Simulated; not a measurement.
CaF2:

```
CELL_PARAMETERS angstrom
3.74957 0.00000 0.00000
0.00000 3.74957 0.00000
0.00000 0.00000 3.02289
ATOMIC_POSITIONS crystal
Ca 0.00000 0.00000 0.50000
F 0.50000 0.00000 0.00000
F 0.00000 0.50000 0.00000
```

The cell comes from a database or a generator and needn't be the stable form of this composition.

| Property | Result |
| --- | --- |
| Program | unnamed code |
| Task | single point |
| Functional | PBE |
| Potentials or basis | built-in PAW |
| Cutoff | 420 eV (not typed: the program's choice for these potentials) |
| k mesh | 7 × 7 × 9 |
| Occupations | fermi-dirac, width 0.05 eV |
| Spin | no spin polarisation |

On this cell: pressure -0.2 GPa; largest force under 0.003 eV/Å; band gap on the k mesh 5.21 eV, indirect (least direct gap 5.75 eV).

The same run follows on a disturbed copy (atoms moved at random, drawn with an rms of 0.05 Å):

```
Ca F
1.0
     3.74957    0.00000    0.00000
     0.00000    3.74957    0.00000
     0.00000    0.00000    3.02289
Ca F
1 2
Direct
  0.99767 0.00677 0.51218
  0.49750 0.98935 0.00991
  0.01195 0.50573 0.00028
```

Task: What does the disturbed cell give?

Result: The energy moves by +4.6 meV/atom; pressure -0.1 GPa; largest force 0.298 eV/Å; band gap on the k mesh 5.21 eV, indirect (least direct gap 5.74 eV).

Forces in eV/Å, atoms in the order of the input:
```
Ca   0.038 -0.055 -0.059
F    0.171  0.241  0.034
F   -0.210 -0.186  0.025
```

Stress tensor (GPa, compression positive):
```
-0.11  0.12  0.03
 0.12 -0.07  0.03
 0.03  0.03 -0.27
```

Caveats: odd divisions of the mesh miss points on the zone boundary, where band edges often lie, so the gap on the mesh can be too wide.

A k mesh can miss the band edges.

Time and hardware: of two timed runs behind this (PBE single point; inputs of 3 atoms), the shorter took 0.84 s of wall time and the longer 6.8 s, on 2 threads of Intel Xeon 6975P-C (Granite Rapids). Launch command: `dft run input.yaml --threads 2 --pin off --max-ram 5120MiB --backend cpu --events-out ev --progress --plain --runs-dir out`. The hosts were shared with other jobs. The program was a development build.
